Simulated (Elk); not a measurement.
The system is BeSe.

```
CELL_PARAMETERS angstrom
0.00000 2.53500 2.53500
2.53500 0.00000 2.53500
2.53500 2.53500 0.00000
ATOMIC_POSITIONS crystal
Se 0.75000 0.75000 0.75000
Be 0.00000 0.00000 0.00000
```

Base run:

```yaml
Program: Elk 11.2.3 (patched build)
Functional: LDA
Potentials_or_basis: APW+lo
rgkmax: 8
k_mesh: 9 × 9 × 9
Occupations: fermi-dirac, width 0.05 eV
Spin: no spin polarisation
```

Its results: band gap on the k mesh 2.47 eV, indirect (least direct gap 4.49 eV).

Problem. The run is repeated on the same cell with these changes: functional from LDA to TB-mBJ. What comes out?

Solution. Band gap on the k mesh 3.52 eV, indirect (least direct gap 5.80 eV).

Caveats: some core charge leaks from the spheres; the mesh misses the band edges, which the band path finds closer together (some runs); this is a model potential without an energy functional, so only levels have meaning (some runs).

Wall time of the runs with 2 atoms in the input: LDA band structure, 34 s; TB-mBJ band structure, 2 min. They ran on 4 threads of Intel Xeon at 2.5 GHz (Skylake/Cascade Lake). The times give a sense of scale, and aren't a controlled comparison. The hosts were shared with other jobs, which can slow a run.
